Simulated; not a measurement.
Write the native input for the program that does the following.

```
Task                                : band structure
Functional                          : B3LYP
Potentials or basis                 : built-in PAW
Cutoff                              : 420 eV (not typed: the program's choice for these potentials)
k mesh                              : 4 × 4 × 2
Occupations                         : fermi-dirac, width 0.05 eV
Spin                                : no spin polarisation
Path                                : [["G", "M", "K", "G", "A", "L", "H", "A"], ["L", "M"], ["K", "H"]]
Points for each segment of the path : 4
```

Crystal: GaP.

```
CELL_PARAMETERS angstrom
3.84172 0.00000 0.00000
-1.92086 3.32703 0.00000
0.00000 0.00000 6.33293
ATOMIC_POSITIONS crystal
Ga 0.33333 0.66667 0.00005
Ga 0.66667 0.33333 0.50005
P 0.33333 0.66667 0.37395
P 0.66667 0.33333 0.87395
```

Measurements of this composition are mostly on another form, of space group No. 216.

These files were run (other wordings do the same):

input.yaml

```yaml
crystal:
  lattice:
    - [3.8417188846, 0.0, 0.0]
    - [-1.9208594423, 3.3270261483, 0.0]
    - [0.0, 0.0, 6.33293273]
  atoms:
    - { symbol: Ga, position: [0.3333333333, 0.6666666667, 5.449e-05] }
    - { symbol: Ga, position: [0.6666666667, 0.3333333333, 0.50005449] }
    - { symbol: P, position: [0.3333333333, 0.6666666667, 0.37394551] }
    - { symbol: P, position: [0.6666666667, 0.3333333333, 0.87394551] }
hamiltonian:
  xc: b3lyp
  pseudopotentials: { kind: paw }
kpoints:
  mp_grid: { grid: [4, 4, 2] }
  band_path:
    path:
      - [[0.0, 0.0, 0.0], [0.5, 0.0, 0.0], [0.3333333333, 0.3333333333, 0.0], [0.0, 0.0, 0.0], [0.0, 0.0, 0.5], [0.5, 0.0, 0.5], [0.3333333333, 0.3333333333, 0.5], [0.0, 0.0, 0.5]]
      - [[0.5, 0.0, 0.5], [0.5, 0.0, 0.0]]
      - [[0.3333333333, 0.3333333333, 0.0], [0.3333333333, 0.3333333333, 0.5]]
    npoints: 4
scf:
  occupations: { method: fermi_dirac, width: 0.05 }
  n_extra_bands: 10
output:
  forces: true
  stress: true
  eigenvalues: true
  fatbands: false
```

Potentials or basis: built-in PAW.

Run with:

```sh
$ dft run input.yaml --threads 2 --pin off --max-ram 5632MiB --backend cpu --events-out ev --progress --plain --runs-dir out
```

Results of the run:

The pressure is 4.0 GPa, the largest force is 0.011 eV/Å and the band gap on the k mesh is 2.60 eV, direct. The band gap along the path is 2.60 eV, direct.

Caveat: the k mesh is coarse (spacing up to 0.50 Å⁻¹), so the values aren't converged, least of all with exact exchange; the PAW data sets come from PBE, with cores solved anew for the run's functional, which leaves a small shift of forces and pressure; the thresholds are loose for stress.

It took 6.8 min on 2 threads of Intel(R) Xeon(R) Processor @ 2.50GHz (Skylake/Cascade Lake) (shared host), peak memory 0.82 GiB.
